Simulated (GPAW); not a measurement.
**TaS2: relaxation of cell and atoms with PBEsol**

The system is TaS2.

```
Ta S
1.0
     3.33852    0.00000    0.00000
    -1.66926    2.89124    0.00000
     0.00000    0.00000   12.55107
Ta S
2 4
Direct
  0.00000 0.00000 0.75000
  0.00000 0.00000 0.25000
  0.33333 0.66667 0.37347
  0.66667 0.33333 0.87347
  0.66667 0.33333 0.62653
  0.33333 0.66667 0.12653
```

The cell is a database's computed one.

```yaml
Program: GPAW 26.7.0
Task: relaxation of cell and atoms
Functional: PBEsol
Potentials_or_basis: PAW data sets generated in the run's folder for this functional
Cutoff: 600 eV
Basis: pw
k_mesh: 5 × 5 × 2
Occupations: fermi-dirac, width 0.05 eV
Spin: no spin polarisation
Target_pressure: 5 GPa
Maxiter: 150
Optimizer: BFGS
Fmax: 0.02 eV/Å
Max_steps: 60
Target_pressure: 5 GPa
Convergence: density=1e-05 forces=0.0001
```

* Relaxed volume: 16.98 Å³/atom
* Relaxed cell: a = 3.253 Å, b = 3.253 Å, c = 11.121 Å, α = 90.00°, β = 90.00°, γ = 120.00°
* Space group after relaxing (to 0.05 Å): P6_3/mmc (No. 194)
* Energy change on relaxing (the enthalpy is what falls): +20.0 meV/atom
* Ionic steps: 12
* Pressure after relaxing: 4.9 GPa
* Band gap on the k mesh: none (metal or under the smearing width)

Forces on the atoms (eV/Å):
```
Ta   0.000  0.000  0.000
Ta   0.000  0.000  0.000
S    0.000  0.000 -0.002
S    0.000  0.000 -0.002
S    0.000  0.000  0.002
S    0.000  0.000  0.002
```

Step by step:
```csv
step,energy change (eV),largest force (eV/Å),pressure (GPa),volume (Å³)
1,0.0000,0.0918,-2.70,121.15
2,-0.0120,0.0302,-1.73,120.31
3,0.0315,0.7208,4.75,114.70
4,0.0358,0.6661,5.18,113.68
5,0.0810,0.1316,5.16,109.86
6,0.0834,0.0302,4.73,109.55
7,0.0960,0.2287,3.59,108.28
8,0.1221,0.4688,2.70,106.08
9,0.1536,0.6207,2.43,103.09
10,0.1685,0.5237,3.11,101.27
11,0.1117,0.1619,3.86,102.25
12,0.1197,0.0023,4.95,101.90
```

Final structure:
```yaml
crystal:
  lattice:
    - [3.25274, 0.00000, 0.00000]
    - [-1.62637, 2.81695, 0.00000]
    - [0.00000, 0.00000, 11.12112]
  atoms:
    - { symbol: Ta, position: [0.00000, 0.00000, 0.75000] }
    - { symbol: Ta, position: [0.00000, 0.00000, 0.25000] }
    - { symbol: S, position: [0.33333, 0.66667, 0.39027] }
    - { symbol: S, position: [0.66667, 0.33333, 0.89027] }
    - { symbol: S, position: [0.66667, 0.33333, 0.60973] }
    - { symbol: S, position: [0.33333, 0.66667, 0.10973] }
```

Levels at points of the mesh, in eV from the Fermi level:
```
           k point  band 21  band 22  band 23  band 24  band 25  band 26  band 27  band 28
(0.00, 0.00, 0.00)    -1.36    -1.25    -1.25     0.41     0.51     1.93     3.03     3.03
(0.00, 0.00, 0.50)    -1.30    -1.30    -1.30    -1.30     1.63     1.63     3.07     3.07
```

Wall time 6.1 min on 1 thread of Arm Neoverse V2 (shared host), peak memory 0.31 GiB.

Caveat: the k mesh is coarse (spacing up to 0.43 Å⁻¹), so the values aren't converged; the real-space grid changes only in steps as the cell moves; the volume moved by over 15 % at a fixed basis, so the end points are rough; this functional lacks dispersion, which binds the layers, so the pressure and a relaxed spacing across them are unreliable. Spin-orbit coupling is left out, which matters for the levels of Ta.
